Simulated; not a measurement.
**SnSb: equation of state with PBE**

Crystal: SnSb.

```
Sb Sn
1.0
     1.72652   -2.69474    0.00000
     1.72652    2.69474    0.00000
    -0.03993    0.00000    6.24402
Sb Sn
1 1
Direct
  0.00000 0.00000 0.50000
  0.00000 0.00000 0.00000
```

The cell comes from a database or a generator and needn't be the stable form of this composition.

```
Program             : unnamed code
Task                : equation of state
Functional          : PBE
Potentials or basis : built-in PAW
Cutoff              : 420 eV
Density cutoff      : 1680 eV
k mesh              : 9 × 9 × 5
Occupations         : fermi-dirac, width 0.05 eV
Spin                : no spin polarisation
```

```yaml
Equilibrium_volume: 28.99 Å³/atom
Bulk_modulus_at_fixed_shape_and_positions: 51 GPa
Pressure_derivative_of_the_bulk_modulus: 4.6
```

Energy against volume, from the lowest point:
| volume (Å³/atom) | energy (meV/atom) |
| --- | --- |
| 27.307 | 17.42 |
| 27.888 | 7.17 |
| 28.469 | 1.53 |
| 29.050 | 0.00 |
| 29.631 | 2.14 |
| 30.212 | 7.58 |
| 30.793 | 15.95 |

All runs of the series together: 24 s on 2 threads of Arm Neoverse V1, with other jobs on the host.

Caveat: the cell was scaled at fixed shape and fractional positions, which overstates the stiffness of a crystal with free parameters, most of all of layers and chains. The run has no spin-orbit coupling, so splittings on Sb are missing.
